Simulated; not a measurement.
# NbRu: the change of pressure and energy less free atoms with volume per atom

All results are calculated. Periodic Kohn-Sham DFT of a crystal at fixed atoms; pressure and stress are positive in compression; the energy is the free energy less that of spherical unpolarised free atoms; site moments are those in the method's own spheres, positive along +z.

Cell of the first row (space group P4/mmm, No. 123):
```
NbRu
1.0
      2.9388     0.0000     0.0000
      0.0000     2.9388     0.0000
      0.0000     0.0000     3.3110
Nb Ru
1 1
Direct
  0.00000 0.00000 0.00000
  0.50000 0.50000 0.50000
```

Settings of every row: method all-electron LAPW; functional PBEsol; relativity scalar; k mesh 11x11x10; filling fermi-dirac; smearing width 0.05 eV; basis error target 0.5 meV/atom; nucleus gaussian.

Atom start moment: 0 on all atoms.

```
row  volume per atom (Å³)  pressure (GPa)  energy less free atoms (eV/atom)
  1                14.297          23.795                          -10.6284
  2                14.602          16.724                          -10.6668
  3                14.906          10.347                          -10.6924
  4                15.058           7.396                          -10.7008
  5                 15.21           4.593                          -10.7065
  6                15.362           1.931                          -10.7096
  7                15.514          -0.597                          -10.7102
  8                15.818               ?                                 ?
  9                16.123          -9.495                          -10.6904
```

Question: what pressure and energy less free atoms should row 8 give?

Worked fit of pressure. Take u = (V_r/V)^(2/3) − 1 with V_r = 15.134 Å³ an atom, which is twice the finite (Eulerian) strain; such expansions in the strain, on which the Birch-Murnaghan equation of state is built, carry the rest volume and the bulk modulus. The shown rows have u = 0.03866, 0.02414, 0.01017, 0.00336, -0.00333, -0.00992, -0.0164, -0.04132. Least squares give pressure = 5.9784 + 419.046 × u + 1080.18 × u² GPa; a straight line predicts inner rows, each left out in turn, worse (root mean square 0.52 against 0.0048 GPa). The rows lie off it by 0.002, 0.000, -0.005, -0.003, -0.002, 0.003, 0.006, -0.003 (root mean square 0.0035 GPa). The pressure vanishes at u = -0.0148, or V = 15.48 Å³ an atom, and there the bulk modulus at fixed shape and fractions is B = −V dP/dV = (2/3)(1 + u) dP/du = 254 GPa. Letting shape and atoms relax would as a rule lower it, by much in layered, chain or molecular crystals. The withheld row has u = -0.02904, so the fit gives 5.9784 + 419.046 × (-0.02904) + 1080.18 × (-0.02904)² = -5.280 GPa.

The calculation gave -5.277 GPa. The fit lies 0.003 GPa (0.009 % of the column's range) below it; its largest miss of a shown row is 0.006 GPa.

Worked fit of energy less free atoms. Take u = (V_r/V)^(2/3) − 1 with V_r = 15.134 Å³ an atom, which is twice the finite (Eulerian) strain; such expansions in the strain, on which the Birch-Murnaghan equation of state is built, carry the rest volume and the bulk modulus. The shown rows have u = 0.03866, 0.02414, 0.01017, 0.00336, -0.00333, -0.00992, -0.0164, -0.04132. Least squares give energy less free atoms = −10.70397 + 0.8508 × u + 28.55 × u² eV/atom; a straight line predicts inner rows, each left out in turn, worse (root mean square 0.014 against 3e-05 eV/atom). All shown rows lie on it to the printed digit. Its lowest point lies at u = -0.0149, or V = 15.48 Å³ an atom, and the curvature there gives the bulk modulus at fixed shape and fractions, B = (4/9)(1 + u)² E″(u)/V = 255 GPa. Letting shape and atoms relax would as a rule lower it, by much in layered, chain or molecular crystals. The withheld row has u = -0.02904, so the fit gives −10.70397 + 0.8508 × (-0.02904) + 28.55 × (-0.02904)² = -10.7046 eV/atom.

The calculation gave -10.7045 eV/atom. The fit lies 0.0001 eV/atom (0.12 % of the column's range) below it, one unit of the last digit.

Time and hardware: 9 timed runs behind this (inputs of 2 atoms) took 25 to 57 s of wall time each (median 34 s), on one thread of Arm Neoverse V1 or Intel Xeon 6975P-C (Granite Rapids). Launch command: `dft run input.yaml --threads 1 --pin off --max-ram 3072MiB --backend cpu --events-out ev --progress --plain --runs-dir out`. The hosts were shared, so the times are rough. The program was a development build.
